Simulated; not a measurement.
**Li: the effect of target pressure**

Crystal: Li.

```
Li
1.0
    -1.75465    1.75465    1.75465
     1.75465   -1.75465    1.75465
     1.75465    1.75465   -1.75465
Li
1
Cartesian
  0.0000 0.0000 0.0000
```

Alike in all runs:

| Item | Value |
| --- | --- |
| Program | unnamed code |
| Task | relaxation of cell and atoms |
| Functional | PBEsol |
| Potentials or basis | built-in PAW |
| Cutoff | 420 eV (not typed: the program's choice for these potentials) |
| k mesh | 11 × 11 × 11 |
| Occupations | fermi-dirac, width 0.05 eV |
| Spin | no spin polarisation |

Each run relaxes the cell or the atoms first.

```tsv
target pressure	relaxed volume (Å³/atom)
0 GPa	?
2 GPa	17.98
5 GPa	15.87
10 GPa	13.78
20 GPa	11.50
30 GPa	10.16
```

What does the run with target pressure 0 GPa give?

Relaxed volume 20.16 Å³/atom.

Worked out: In Murnaghan's law V^(-B') rises as a straight line in P. The other rows fit best with B' = 2.7, V0 = 20.09 Å³/atom and B0 = 15 GPa, which gives 20.09 Å³/atom at 0 GPa, against the run's 20.16.

Caveats: the plane-wave basis is chosen anew once the cell has moved, so the energies of steps on either side of that aren't comparable; the volume moved by over 15 % (some runs).

Timing: 6 timed runs behind this (PBEsol cell relaxation) took 0.59 to 1.1 s of wall time each (median 0.85 s), on 2 threads of AMD EPYC 9R45 (Zen 5). Launch command: `dft run input.yaml --threads 2 --pin off --max-ram 5632MiB --backend cpu --events-out ev --progress --plain --runs-dir out`. The hosts were shared, so the times are rough. The program was a development build.
